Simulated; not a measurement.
**TeAs2: a vibration from a frozen displacement**

Level of theory: DFT PBE, scalar-relativistic, plane waves, PAW. The runs took a 420 eV cutoff, a Γ-centred 10×10×10 mesh and Gaussian smearing (0.15 eV). Spin–orbit coupling is left out, which matters for the heavy elements here. No spin polarisation. Energies are free energies at this smearing, counted from the undisturbed cell; pressure is positive in compression.

The undisturbed cell (relaxed at this level; it needn't be the usual structure):

```xyz
6
Lattice="-3.5622 3.5622 2.9104 3.5622 -3.5622 2.9104 3.5622 3.5622 -2.9104" Properties=species:S:1:pos:R:3 pbc="T T T"
Te    0.0000    3.5622    1.4552
Te    0.0000    0.0000    0.0000
As    1.7811    0.0000    2.1828
As    1.7811    3.5622   -0.7276
As    3.5622    1.7811    0.7276
As    0.0000    1.7811    3.6380
```

Atom 1 (Te) is moved by x along the Cartesian unit vector (-0.632, 0.000, -0.775); the cell and all other atoms stay fixed. The cell's volume is 147.72 Å³; the moved atoms weigh 127.600 u together and the others 427.286 u.

| x (Å) | ΔE (meV/cell) | total force on the moved atoms along the move (eV/Å) | pressure (GPa) |
| --- | --- | --- | --- |
| -0.1000 | 20.23 | 0.3954 | 0.1178 |
| -0.0500 | 5.18 | 0.2046 | 0.0403 |
| 0.0000 | 0.00 | 0.0000 | 0.0139 |
| 0.0750 | 12.63 | -0.3463 | 0.0763 |

Question: What frequency belongs to this motion?

Answer: The force constant is k = −dF/dx = 4.302 eV/Å², from the parabola through x = -0.0500, 0 and 0.0750. In every cell the moved atoms swing against the rest, so the mass is μ = m₁m₂/(m₁ + m₂) = 98.257 u, and ν̃ = 521.5 cm⁻¹ × √(|k|/μ) = 109 cm⁻¹. The pattern needn't be a normal mode: ν̃² is then a weighted mean of the squared nonzero frequencies at the zone centre of this cell, so it lies between the lowest and the highest of them.

Question: How far does the harmonic law reach?

Answer: At x = -0.100 Å, kx²/2 = 21.51 meV against the computed 20.23 meV (-5.9 %): the well is still close to harmonic there.

In a metal these slopes depend on the k mesh and the smearing.

Cost: 4 runs of about 14 core-minutes in all, on Arm Neoverse V1 (shared hosts).